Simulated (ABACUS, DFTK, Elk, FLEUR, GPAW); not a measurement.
# Equation of state of GaAs under PBEsol

It takes space group F-43m (No. 216, cubic). The conventional cell has a = 5.654 Å, b = 5.654 Å, c = 5.654 Å, α = 90.00°, β = 90.00°, γ = 90.00°. As (site symmetry -43m) has 4 Ga at 2.45 Å as nearest neighbours. Ga (site symmetry -43m) is surrounded by 4 As at 2.45 Å.

The cell was scaled at fixed shape and fractions and run with ABACUS, PseudoDojo NC SR 0.4.1 PBEsol standard, plane waves, cutoff 1143 eV; PBEsol, k mesh 8 × 8 × 8 on the cell of 2 atoms, fermi-dirac occupations of 0.05 eV, no spin polarisation, no spin-orbit coupling. Energies are those that the program minimises, any entropy of the smearing included.

```csv
V (Å³/atom),energy over the lowest row (meV/atom)
21.2342,22.366
21.6860,?
22.1378,2.820
22.5896,0.000
23.0414,1.158
23.4932,5.843
23.9450,13.625
```

**Question.** Fit the third-order Birch-Murnaghan form, give V0, B0 and B′, and predict the energy left open.

**Answer.** With y = (V0/V)^(2/3), E = E0 + (9 V0 B0/16) [(y - 1)³ B′ + (y - 1)² (6 - 4y)]. Least squares through the rows shown give V0 = 22.6759 Å³/atom, E0 = -0.064 meV, B0 = 68.82 GPa (1 eV/Å³ = 160.218 GPa) and B′ = 4.95, with a largest miss of 0.009 meV. At V = 21.6860 the form with these constants gives 10.076 meV; the run gave 10.100 meV an atom. Other set-ups at this level, from all their volumes (Å³/atom, GPa): DFTK, PseudoDojo SR PBEsol 0.4.1 standard (PBEsol): V0 22.678, B0 68.84; Elk, all-electron APW+lo, large basis: V0 22.657, B0 68.89; FLEUR, all-electron, FLAPW: V0 22.651, B0 68.96; GPAW, PAW data sets generated for this functional: V0 22.992, B0 70.64. Measured volume: 22.58 Å³/atom at 300 K (pmc:10405594, doi:10.1107/S1600576723004302), so the fit lies +0.4 % from it. The runs are for a static lattice.

The energy rises faster on compression than on expansion, as expected for a tetrahedral network of polar covalent sp³ bonds: shortening them sharply increases Pauli repulsion and kinetic energy, while stretching them loses overlap more gradually. The withheld point is recovered to within a few hundredths of a meV per atom, so the fit interpolates well over this range.

The close volume match to experiment is slightly flattering, since zero-point and thermal expansion would enlarge the computed cell further. The bulk modulus falls below the well-established experimental value, and the small excess volume accounts for only part of this softness; the rest probably reflects the semilocal functional's description of the bond stiffness.

The two all-electron results support the pseudopotential curve. GPAW stands apart with both a larger volume and a higher modulus, against the usual softening on expansion, which suggests an effect of its data sets rather than of PBEsol. Nothing here locates the pressure at which zinc blende gives way to a denser, more highly coordinated phase.

Wall time with 2 atoms in the input: PBEsol equation of state in GPAW, 74 s on one thread. The hosts were shared with other jobs, which can slow a run.
